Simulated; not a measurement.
# InTe: under pressure

The task here is to estimate one member of a computed series from the others.

Method: DFT PBE, scalar-relativistic, plane waves, PAW.

2 further runs of the same task are left out: 2 set aside as unsound or not needed.

### The system as given

It takes space group Pm-3m (No. 221, cubic). The conventional cell has a = 3.883 Å, b = 3.883 Å, c = 3.883 Å, α = 90.00°, β = 90.00°, γ = 90.00°. In (site symmetry m-3m) has 8 Te at 3.36 Å as nearest neighbours. Te (site symmetry m-3m) has 8 In at 3.36 Å as nearest neighbours.

Coordinates:

```cif
data_structure
_symmetry_space_group_name_H-M 'P 1'
_symmetry_Int_Tables_number 1
_cell_length_a 3.8831
_cell_length_b 3.8831
_cell_length_c 3.8831
_cell_angle_alpha 90.000
_cell_angle_beta 90.000
_cell_angle_gamma 90.000
_cell_volume 58.55
loop_
_atom_site_label
_atom_site_type_symbol
_atom_site_fract_x
_atom_site_fract_y
_atom_site_fract_z
_atom_site_occupancy
In1 In 0.00000 0.00000 0.00000 1
Te1 Te 0.50000 0.50000 0.50000 1
```

This cell was relaxed beforehand with the same method: volume 29.28 Å³/atom, gap on the mesh none (metal).

The first run:

input.yaml reads:

```yaml
crystal:
  lattice:
    - [3.8962389545, 0.0, 0.0]
    - [0.0, 3.8962389545, 0.0]
    - [0.0, 0.0, 3.8962389545]
  atoms:
    - { symbol: In, position: [0.0, 0.0, 0.0] }
    - { symbol: Te, position: [0.5, 0.5, 0.5] }
basis:
  ecutwfc: 420
kpoints:
  mp_grid: { grid: [12, 12, 12] }
hamiltonian:
  xc: pbe
scf:
  occupations: { method: gaussian, width: 0.1 }
output:
  forces: true
  stress: true
  eigenvalues: true
relax:
  adjacent_minimum: "off"
  f_tol: 0.008
  max_steps: 50
  cell: { stress_tol: 0.08, p_target: -1.0 }
```

Among the steps run: Target pressure -1 GPa; 1 GPa; 4 GPa; Relaxing at 12 GPa; 25 GPa; 50 GPa; Target pressure 90 GPa.

One table of the session follows, with a row left open; its other results are not shown here.

Lengths are those of the vectors of the cell that was run:

| P (GPa) | V (Å³/atom) | a (Å) | b (Å) | c (Å) | ΔH (eV/atom) |
| --- | --- | --- | --- | --- | --- |
| -1 | 30.16 | 3.922 | 3.922 | 3.922 | -0.185 |
| 0 | 29.28 | 3.883 | 3.883 | 3.883 | 0.000 |
| 1 | 28.58 | 3.852 | 3.852 | 3.852 | 0.181 |
| 4 | 26.86 | 3.773 | 3.773 | 3.773 | 0.698 |
| 12 | 23.92 | 3.630 | 3.630 | 3.630 | 1.957 |
| 25 | ? | ? | ? | ? | ? |
| 50 | 18.73 | 3.346 | 3.346 | 3.346 | 6.891 |
| 90 | 16.43 | 3.203 | 3.203 | 3.203 | 11.243 |

Estimate the missing values for P (GPa) = 25.

Worked estimate for «V (Å³/atom)». A straight line through the neighbours (12, 23.92) and (50, 18.73) gives 23.92 + (18.73 − 23.92) × (25 − 12) / (50 − 12) = 22.14; a parabola fitted to 4 rows on both sides gives 22.04.

The run gave: V (Å³/atom): 21.36; a (Å): 3.496; b (Å): 3.496; c (Å): 3.496; ΔH (eV/atom): 3.783. In «V (Å³/atom)» the line misses by +0.78 and the parabola by +0.68.

ΔH is E + PV over the energy at zero pressure; a, b and c are the vectors of the computed cell. 

Time and hardware: 8 timed runs behind this (inputs of 2 atoms) took 14 to 31 s of wall time each (median 23 s), on one thread of Arm Neoverse V2 (where recorded). Among them: PBE cell relaxation, 14 s. Some hosts were shared with other jobs. The program was a development build.
